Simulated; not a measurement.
# LuSb (Fm-3m): reference runs

Reference runs on LuSb: the cell as given and a disturbed copy.

Everything below comes from runs of the program. Logs are shortened: lines on timing, memory, paths and dates and some standing lists are left out, and cuts for length are marked.

**1. The crystal as given**

The structure is cubic, space group Fm-3m (No. 225). The conventional cell has a = 6.079 Å, b = 6.079 Å, c = 6.079 Å, α = 90.00°, β = 90.00°, γ = 90.00°. Around Lu (site symmetry m-3m) lie 6 Sb at 3.04 Å. Sb (site symmetry m-3m) is surrounded by 6 Lu at 3.04 Å.

The cell is a database's computed one.

**2. Single point, PBEsol**

Input file input.yaml:

```yaml
crystal:
  lattice:
    - [0.0, 3.0393308489, 3.0393308489]
    - [3.0393308489, 0.0, 3.0393308489]
    - [3.0393308489, 3.0393308489, 0.0]
  atoms:
    - { symbol: Lu, position: [0.0, 0.0, 0.0] }
    - { symbol: Sb, position: [0.5, 0.5, 0.5] }
kpoints:
  mp_grid: { grid: [8, 8, 8] }
scf:
  occupations: { method: fermi_dirac, width: 0.05 }
hamiltonian:
  xc: pbesol
  pseudopotentials: { kind: all_electron, lapw: { basis_error: 0.001 } }
output:
  forces: true
  stress: true
  eigenvalues: true
  populations: true
```

Potentials or basis: all-electron LAPW, scalar-relativistic.

Launch:

```console
dft run input.yaml --threads 1 --pin off --max-ram 3072MiB --backend cpu --events-out ev --progress --plain --runs-dir out
```

What it wrote:

```text
Warning: RAYON_NUM_THREADS=1 ignored (pool sized by the plan → 1); use --threads N
Lu: projections on atomic orbitals take those of the free atom 1s2 2s2 2p6 3s2 3p6 3d10 4s2 4p6 4d10 4f14 5s2 5p6 5d1 6s2, of charge +0.00 (hamiltonian.pseudopotentials.projection_atoms)
Sb: projections on atomic orbitals take those of the free atom 1s2 2s2 2p6 3s2 3p6 3d10 4s2 4p6 4d10 5s2 5p3, of charge +0.00 (hamiltonian.pseudopotentials.projection_atoms)
LAPW: plane waves up to 7.609 Å⁻¹, error target 1.0e-3 eV per atom; small_component_spin mean_spin; Sb in spheres of 1.478 Å, 23 of its electrons in bands, Dirac shells []; Lu in spheres of 1.562 Å, 35 of its electrons in bands, Dirac shells [] (how accurate: hamiltonian.pseudopotentials.lapw.basis_error, Limitations)
Engine: dft, aarch64-unknown-linux-gnu
Pseudopotentials: kind: all_electron
Pseudopotential: Lu, LAPW, valence charge 35, lapw/all_electron/scalar/gaussian/Lu, Koelling and Harmon's equation, gaussian nucleus
Pseudopotential: Sb, LAPW, valence charge 23, lapw/all_electron/scalar/gaussian/Sb, Koelling and Harmon's equation, gaussian nucleus
Functional definition: PBEsol
  exchange = pbesol_x
  correlation = pbesol_c
Crystal: 2 atoms, lattice volume = 56.152 Å³
Basis set: ecut = 220.58970692348583 eV, 411 PW (Γ), exchange–correlation at level 2
Bands: 35, of which v1, the nominal top of the filled ones, is band 29 counted from 1 (28 counted from 0)
Symmetry: 48 space group operations
Space group: Fm-3m (ITA 225), of the structure as read, at distance tolerance 3.8e-5 Å
k-points: 29 of 512
Non-local potential: Lu, projectors of the file, none
Non-local potential: Sb, projectors of the file, none
Initial density: superposition of atomic densities (chi_scale 0.1, normalization cell, long waves kept (reshape's long-wave potential 0.00 eV rms))
Initial wavefunctions: plane waves of lowest kinetic energy (no species holds an atomic orbital)
Functional: x = pbesol(κ = 0.804, μ = 0.12345679012345678), c = pbesol(β = 0.046)
iter 1 solved again at ethr=1.10e-3 eV; its pass at ethr=1.00e-1 eV (dr2=6.39e-1 eV) is discarded
SCF iter   1: F=—  HF=-572416.209922 eV  |F-HF|=—  |Δ(HF+E_count)|=         —  Δρ=2.31e-2  dr2=6.39e-1  ethr=1.10e-3  ⟨swp⟩=2.1  Hψ=6270  notcnv=0
preconditioner: auto → none  [insulator: Δε(μ)=0.477 eV  Ē_g=17.886 eV  σ=0.050 eV  W_gap=0.76  n_scr=14 (ndim 8)  ℏωp=30.5 eV  f_vac=0.006  D(μ)=0.38/eV (n_scr^D=0)  ε∞_Penn≈3.9]
iter 2 solved again at ethr=1.78e-5 eV; its pass at ethr=1.10e-3 eV (dr2=1.03e-2 eV) is discarded
SCF iter   2: F=—  HF=-572416.037388 eV  |F-HF|=—  |Δ(HF+E_count)|=   1.73e-1  Δρ=5.80e-3  dr2=1.03e-2  ethr=1.78e-5  ⟨swp⟩=2.0  Hψ=5269  notcnv=0
SCF iter   3: F=—  HF=-572415.996271 eV  |F-HF|=—  |Δ(HF+E_count)|=   4.11e-2  Δρ=4.48e-3  dr2=1.50e-2  ethr=1.78e-5  ⟨swp⟩=3.0  Hψ=3380  notcnv=0
SCF iter   4: F=—  HF=-572415.986634 eV  |F-HF|=—  |Δ(HF+E_count)|=         —  Δρ=2.70e-3  dr2=6.38e-3  ethr=1.78e-5  ⟨swp⟩=2.0  Hψ=3028  notcnv=0
the basis was enlarged: its passes take 102.6 KiB over the memory plan, 1 of 1 planned eigensolver slots
SCF iter   5: F=—  HF=-572415.986023 eV  |F-HF|=—  |Δ(HF+E_count)|=   6.11e-4  Δρ=6.81e-4  dr2=2.82e-4  ethr=1.10e-5  ⟨swp⟩=2.0  Hψ=3023  notcnv=0
SCF iter   6: F=—  HF=-572415.986005 eV  |F-HF|=—  |Δ(HF+E_count)|=   1.80e-5  Δρ=1.07e-4  dr2=5.15e-6  ethr=4.87e-7  ⟨swp⟩=2.0  Hψ=3028  notcnv=0
SCF iter   7: F=-572415.986008 eV  HF=-572415.986008 eV  |F-HF|=3.50e-8  |Δ(HF+E_count)|=   2.97e-6  Δρ=9.35e-6  dr2=4.78e-8  ethr=8.89e-9  ⟨swp⟩=2.0  Hψ=3029  notcnv=0
SCF 1 converged in 7 iterations: F = -572415.986008 eV  dr2 = 4.78e-8
SCF converged after 7 iterations
Free energy (F): -572415.986008 eV
Harris-Foulkes:  -572415.986008 eV  (|F-HF|=3.50e-8)
Internal energy: -572415.982627 eV  (E = F + TS)
E sigma→0 (E₀):  -572415.984318 eV
Entropy (-TS):   -0.003382 eV (-1.691 meV/atom)
Fermi energy:    14.310760 eV
--- Per-component energies (eV) ---
  E_band       = -2567.075568
  E_kinetic    = 625111.653707
  E_xc         = -12654.598265
  E_electrostatic = -1184873.038069  (all electrons and nuclei)
  E_smearing   = -0.003382  (= −TS)
  E_closure    = 0.000000  (closes the sum)
  E_atoms      = -572404.479840  (free atoms, spherical and without spin; not in F)
  Σ components = -572415.986008   (vs F -572415.986008, Δ=0.00e0)
  Basis errors (estimates in eV, not in F): energy 3.4e-4 per atom: plane waves 3.0e-4 (1.6e-4 summed), levels above the bands 7.0e-61, relativity 2.4e-8, radial functions 4.1e-5, core shells 3.9e-7; eigenvalues (radial functions only) 1.8e-6; not estimated: angular momenta, meshes, grids; target (lapw.basis_error) 1.0e-3; muffin-tin radii Sb 1.478 Å, Lu 1.562 Å
--- Forces (eV/Å), atoms counted from 1 ---
  atom   1  Lu     0.00000000    -0.00000000     0.00000000
  atom   2  Sb     0.00000000    -0.00000000    -0.00000000
  max |Σ_I F_I| component: 1.97e-30 eV/Å
--- Stress (GPa, compression-positive) ---
       -2.479505      -0.000000       0.000000
       -0.000000      -2.479505      -0.000000
        0.000000      -0.000000      -2.479505
  P = ⅓ Tr σ = -2.4795 GPa (-24.795 kbar)
--- Band table (eV; the first three rows and the last of 29) ---
  k-point 0: bands = ["-172.8271", "-172.8271", "-172.8271", "-172.8146", "-172.8146", "-128.7480", "-81.7740", "-81.7740", "-81.7740", "-42.2532", "-13.7305", "-13.7305", "-13.6951", "-13.6951", "-13.6951", "-12.9064", "-12.9064", "-12.9064", "3.8979", "8.9552", "8.9552", "8.9552", "8.9668", "8.9960", "8.9960", "8.9960", "15.1425", "15.1425", "15.1425", "15.5057", "15.5057", "15.5057", "16.2428", "16.2428", "17.8363"]
  k-point 1: bands = ["-172.8271", "-172.8271", "-172.8271", "-172.8146", "-172.8146", "-128.7480", "-81.7740", "-81.7740", "-81.7740", "-42.2530", "-13.7401", "-13.7401", "-13.6958", "-13.6947", "-13.6947", "-12.9142", "-12.8961", "-12.8961", "4.0782", "8.9538", "8.9598", "8.9598", "8.9686", "8.9934", "8.9934", "8.9961", "13.5527", "14.2203", "14.2203", "15.7978", "15.7978", "15.9505", "17.3193", "17.3193", "19.0348"]
  k-point 2: bands = ["-172.8271", "-172.8271", "-172.8271", "-172.8146", "-172.8146", "-128.7480", "-81.7740", "-81.7740", "-81.7740", "-42.2526", "-13.7627", "-13.7627", "-13.6978", "-13.6934", "-13.6934", "-12.9328", "-12.8722", "-12.8722", "4.5800", "8.9524", "8.9717", "8.9717", "8.9731", "8.9875", "8.9875", "8.9965", "11.6634", "13.2793", "13.2793", "16.1395", "16.3365", "16.3365", "18.9606", "18.9606", "20.2823"]
  k-point 28: bands = ["-172.8271", "-172.8271", "-172.8271", "-172.8146", "-172.8146", "-128.7480", "-81.7740", "-81.7740", "-81.7740", "-42.2517", "-13.7715", "-13.7295", "-13.6945", "-13.6945", "-13.6879", "-12.9401", "-12.9401", "-12.8797", "5.6322", "8.9676", "8.9758", "8.9758", "8.9849", "8.9854", "8.9854", "9.0036", "11.5575", "11.5575", "11.6170", "16.6082", "16.8377", "16.8377", "18.3212", "18.8057", "21.8334"]
--- Löwdin populations: 2 sites ---
  site symbol       q [e]
     0     Lu     70.6271
     1     Sb     51.3230
  spilling = 0.000409 (of n_electrons = 122.000000)
```

populations.tsv:

```text
# site	symbol	l	j	q
# orbitals = lowdin
# n_electrons = 122.000000
# spilling = 0.000409
# projection_atom_Lu: 1s2 2s2 2p6 3s2 3p6 3d10 4s2 4p6 4d10 4f14 5s2 5p6 5d1 6s2
# projection_atom_Sb: 1s2 2s2 2p6 3s2 3p6 3d10 4s2 4p6 4d10 5s2 5p3
0	Lu	0_1S	-	2.000000
0	Lu	0_2S	-	1.999990
0	Lu	0_3S	-	1.999881
0	Lu	0_4S	-	1.998733
0	Lu	0_5S	-	1.976422
0	Lu	0_6S	-	0.524026
0	Lu	1_2P	-	6.000000
0	Lu	1_3P	-	5.999999
0	Lu	1_4P	-	5.999958
0	Lu	1_5P	-	5.991980
0	Lu	2_3D	-	9.999999
0	Lu	2_4D	-	9.999980
0	Lu	2_5D	-	2.142116
0	Lu	3_4F	-	13.994044
1	Sb	0_1S	-	1.999998
1	Sb	0_2S	-	1.999899
1	Sb	0_3S	-	1.998489
1	Sb	0_4S	-	1.981277
1	Sb	0_5S	-	1.507939
1	Sb	1_2P	-	5.999999
1	Sb	1_3P	-	5.999929
1	Sb	1_4P	-	5.993724
1	Sb	1_5P	-	3.850956
1	Sb	2_3D	-	9.999996
1	Sb	2_4D	-	9.990758
```

Wall time 12 s (1 thread of Arm Neoverse V1, shared host); peak memory 0.33 GiB.

Results:

```
Free energy            : -572415.9860 eV
Pressure               : -2.5 GPa
Band gap on the k mesh : none (metal or under the smearing width)
Loewdin charges        : Lu +0.37; Sb -0.32 e
```

Levels at points of the mesh, in eV from the Fermi level:
```tsv
k point	band 25	band 26	band 27	band 28	band 29	band 30	band 31	band 32	band 33	band 34
(0.00, 0.00, 0.00)	-5.31	-5.31	0.83	0.83	0.83	1.19	1.19	1.19	1.93	1.93
(0.00, 0.00, -0.50)	-5.31	-5.30	-4.89	-1.83	-1.83	3.10	3.23	3.23	3.34	5.94
(0.00, -0.50, -0.50)	-5.32	-5.32	-3.33	-0.91	-0.91	-0.50	1.58	2.87	4.01	4.01
```

The run has no spin-orbit coupling, so splittings on Lu, Sb are missing.

**3. Single point, PBEsol (atoms moved at random, drawn with an rms of 0.05 Å)**

input.yaml, as its differences from that of step 2:

```diff
@@ -6,4 +6,4 @@
   atoms:
-    - { symbol: Lu, position: [0.0, 0.0, 0.0] }
-    - { symbol: Sb, position: [0.5, 0.5, 0.5] }
+    - { symbol: Lu, position: [0.000982, -0.005323, 0.00556] }
+    - { symbol: Sb, position: [0.492164, 0.500052, 0.509351] }
 kpoints:
```

Potentials or basis: all-electron LAPW, scalar-relativistic.

Launch:

```console
dft run input.yaml --threads 1 --pin off --max-ram 3072MiB --backend cpu --events-out ev --progress --plain --runs-dir out
```

What it wrote:

```text
Warning: RAYON_NUM_THREADS=1 ignored (pool sized by the plan → 1); use --threads N
Lu: projections on atomic orbitals take those of the free atom 1s2 2s2 2p6 3s2 3p6 3d10 4s2 4p6 4d10 4f14 5s2 5p6 5d1 6s2, of charge +0.00 (hamiltonian.pseudopotentials.projection_atoms)
Sb: projections on atomic orbitals take those of the free atom 1s2 2s2 2p6 3s2 3p6 3d10 4s2 4p6 4d10 5s2 5p3, of charge +0.00 (hamiltonian.pseudopotentials.projection_atoms)
LAPW: plane waves up to 7.701 Å⁻¹, error target 1.0e-3 eV per atom; small_component_spin mean_spin; Sb in spheres of 1.464 Å, 23 of its electrons in bands, Dirac shells []; Lu in spheres of 1.547 Å, 35 of its electrons in bands, Dirac shells [] (how accurate: hamiltonian.pseudopotentials.lapw.basis_error, Limitations)
[... 7 set-up lines as earlier in the session ...]
Crystal: 2 atoms, lattice volume = 56.152 Å³
Basis set: ecut = 225.93276916733106 eV, 411 PW (Γ), exchange–correlation at level 2
Bands: 35, of which v1, the nominal top of the filled ones, is band 29 counted from 1 (28 counted from 0)
Symmetry: 1 space group operations
Space group: P1 (ITA 1), of the structure as read, at distance tolerance 3.8e-5 Å
k-points: 260 of 512 (time reversal used)
[... 5 set-up lines as earlier in the session ...]
iter 1 solved again at ethr=1.12e-3 eV; its pass at ethr=1.00e-1 eV (dr2=6.48e-1 eV) is discarded
SCF iter   1: F=—  HF=-572416.207483 eV  |F-HF|=—  |Δ(HF+E_count)|=         —  Δρ=2.32e-2  dr2=6.48e-1  ethr=1.12e-3  ⟨swp⟩=2.0  Hψ=56201  notcnv=0
preconditioner: auto → none  [insulator: Δε(μ)=0.469 eV  Ē_g=17.886 eV  σ=0.050 eV  W_gap=0.73  n_scr=14 (ndim 8)  ℏωp=30.5 eV  f_vac=0.006  D(μ)=0.38/eV (n_scr^D=0)  ε∞_Penn≈3.9]
iter 2 solved again at ethr=1.86e-5 eV; its pass at ethr=1.12e-3 eV (dr2=1.08e-2 eV) is discarded
SCF iter   2: F=—  HF=-572416.034804 eV  |F-HF|=—  |Δ(HF+E_count)|=   1.73e-1  Δρ=5.92e-3  dr2=1.08e-2  ethr=1.86e-5  ⟨swp⟩=2.0  Hψ=46871  notcnv=0
SCF iter   3: F=—  HF=-572415.993454 eV  |F-HF|=—  |Δ(HF+E_count)|=   4.13e-2  Δρ=4.53e-3  dr2=1.51e-2  ethr=1.86e-5  ⟨swp⟩=3.0  Hψ=30438  notcnv=0
SCF iter   4: F=—  HF=-572415.983947 eV  |F-HF|=—  |Δ(HF+E_count)|=         —  Δρ=2.72e-3  dr2=6.40e-3  ethr=1.86e-5  ⟨swp⟩=2.0  Hψ=26862  notcnv=0
the basis was enlarged: its passes take 102.0 KiB over the memory plan, 1 of 1 planned eigensolver slots
SCF iter   5: F=—  HF=-572415.983363 eV  |F-HF|=—  |Δ(HF+E_count)|=   5.84e-4  Δρ=6.93e-4  dr2=2.89e-4  ethr=1.10e-5  ⟨swp⟩=2.0  Hψ=26862  notcnv=0
SCF iter   6: F=—  HF=-572415.983347 eV  |F-HF|=—  |Δ(HF+E_count)|=   1.61e-5  Δρ=1.09e-4  dr2=5.34e-6  ethr=4.97e-7  ⟨swp⟩=2.0  Hψ=26862  notcnv=0
SCF iter   7: F=-572415.983350 eV  HF=-572415.983350 eV  |F-HF|=1.33e-8  |Δ(HF+E_count)|=   3.09e-6  Δρ=1.05e-5  dr2=7.29e-8  ethr=9.20e-9  ⟨swp⟩=2.1  Hψ=26877  notcnv=0
SCF 1 converged in 7 iterations: F = -572415.983350 eV  dr2 = 7.29e-8
SCF converged after 7 iterations
Free energy (F): -572415.983350 eV
Harris-Foulkes:  -572415.983350 eV  (|F-HF|=1.33e-8)
Internal energy: -572415.980000 eV  (E = F + TS)
E sigma→0 (E₀):  -572415.981675 eV
Entropy (-TS):   -0.003350 eV (-1.675 meV/atom)
Fermi energy:    14.309086 eV
--- Per-component energies (eV) ---
  E_band       = -2567.075909
  E_kinetic    = 625111.684794
  E_xc         = -12654.601983
  E_electrostatic = -1184873.062811  (all electrons and nuclei)
  E_smearing   = -0.003350  (= −TS)
  E_closure    = 0.000000  (closes the sum)
  E_atoms      = -572404.479840  (free atoms, spherical and without spin; not in F)
  Σ components = -572415.983350   (vs F -572415.983350, Δ=0.00e0)
  Basis errors (estimates in eV, not in F): energy 3.5e-4 per atom: plane waves 3.1e-4 (1.7e-4 summed), levels above the bands 6.9e-61, relativity 2.6e-8, radial functions 3.8e-5, core shells 5.1e-7; eigenvalues (radial functions only) 1.5e-6; not estimated: angular momenta, meshes, grids; target (lapw.basis_error) 1.0e-3; muffin-tin radii Sb 1.464 Å, Lu 1.547 Å
--- Forces (eV/Å), atoms counted from 1 ---
  atom   1  Lu     0.13292103    -0.07272035    -0.04977833
  atom   2  Sb    -0.13297574     0.07275032     0.04979880
  max |Σ_I F_I| component: 5.47e-5 eV/Å
--- Stress (GPa, compression-positive) ---
       -2.419263       0.013481       0.009235
        0.013481      -2.464381      -0.005062
        0.009235      -0.005062      -2.474687
  P = ⅓ Tr σ = -2.4528 GPa (-24.528 kbar)
--- Band table (eV; the first three rows and the last of 260) ---
  k-point 0: bands = ["-172.8269", "-172.8268", "-172.8268", "-172.8144", "-172.8144", "-128.7481", "-81.7743", "-81.7742", "-81.7741", "-42.2530", "-13.7313", "-13.7308", "-13.6955", "-13.6953", "-13.6952", "-12.9062", "-12.9061", "-12.9058", "3.8977", "8.9553", "8.9554", "8.9554", "8.9670", "8.9961", "8.9961", "8.9962", "15.1119", "15.1205", "15.1289", "15.5072", "15.5248", "15.5380", "16.2472", "16.2570", "17.8357"]
  k-point 1: bands = ["-172.8269", "-172.8268", "-172.8268", "-172.8144", "-172.8144", "-128.7481", "-81.7743", "-81.7742", "-81.7741", "-42.2528", "-13.7409", "-13.7404", "-13.6961", "-13.6950", "-13.6949", "-12.9141", "-12.8958", "-12.8956", "4.0780", "8.9539", "8.9600", "8.9600", "8.9688", "8.9935", "8.9936", "8.9963", "13.5469", "14.2175", "14.2230", "15.7958", "15.7980", "15.9487", "17.3238", "17.3282", "19.0350"]
  k-point 2: bands = ["-172.8269", "-172.8268", "-172.8268", "-172.8144", "-172.8144", "-128.7481", "-81.7743", "-81.7742", "-81.7741", "-42.2524", "-13.7634", "-13.7629", "-13.6981", "-13.6937", "-13.6936", "-12.9327", "-12.8720", "-12.8718", "4.5797", "8.9525", "8.9719", "8.9720", "8.9733", "8.9876", "8.9877", "8.9967", "11.6619", "13.2788", "13.2811", "16.1369", "16.3348", "16.3361", "18.9632", "18.9654", "20.2808"]
  k-point 259: bands = ["-172.8269", "-172.8268", "-172.8268", "-172.8144", "-172.8144", "-128.7481", "-81.7743", "-81.7742", "-81.7741", "-42.2518", "-13.7935", "-13.7932", "-13.7012", "-13.6915", "-13.6915", "-12.9584", "-12.8402", "-12.8402", "5.6177", "8.9780", "8.9781", "8.9782", "8.9929", "8.9931", "8.9972", "9.0144", "9.4191", "12.4782", "12.4796", "17.4076", "17.5390", "17.5428", "17.6483", "20.2461", "20.2477"]
--- Löwdin populations: 2 sites ---
  site symbol       q [e]
     0     Lu     70.6273
     1     Sb     51.3228
  spilling = 0.000409 (of n_electrons = 122.000000)
```

populations.tsv:

```text
# site	symbol	l	j	q
# orbitals = lowdin
# n_electrons = 122.000000
# spilling = 0.000409
# projection_atom_Lu: 1s2 2s2 2p6 3s2 3p6 3d10 4s2 4p6 4d10 4f14 5s2 5p6 5d1 6s2
# projection_atom_Sb: 1s2 2s2 2p6 3s2 3p6 3d10 4s2 4p6 4d10 5s2 5p3
0	Lu	0_1S	-	2.000000
0	Lu	0_2S	-	1.999990
0	Lu	0_3S	-	1.999881
0	Lu	0_4S	-	1.998732
0	Lu	0_5S	-	1.976405
0	Lu	0_6S	-	0.524070
0	Lu	1_2P	-	6.000000
0	Lu	1_3P	-	5.999999
0	Lu	1_4P	-	5.999958
0	Lu	1_5P	-	5.991952
0	Lu	2_3D	-	9.999999
0	Lu	2_4D	-	9.999980
0	Lu	2_5D	-	2.142293
0	Lu	3_4F	-	13.994046
1	Sb	0_1S	-	1.999998
1	Sb	0_2S	-	1.999899
1	Sb	0_3S	-	1.998487
1	Sb	0_4S	-	1.981264
1	Sb	0_5S	-	1.507872
1	Sb	1_2P	-	5.999999
1	Sb	1_3P	-	5.999929
1	Sb	1_4P	-	5.993721
1	Sb	1_5P	-	3.850887
1	Sb	2_3D	-	9.999996
1	Sb	2_4D	-	9.990755
```

It took 2.7 min on 1 thread of Arm Neoverse V1, shared host; peak memory 0.87 GiB.

Results:

```yaml
Free_energy: -572415.9834 eV
Pressure: -2.5 GPa
Largest_force: 0.160 eV/Å
Band_gap_on_the_k_mesh: none (metal or under the smearing width)
Loewdin_charges: Lu +0.37; Sb -0.32 e
```

Forces in eV/Å, atoms in the order of the input:
```
Lu   0.133 -0.073 -0.050
Sb  -0.133  0.073  0.050
```
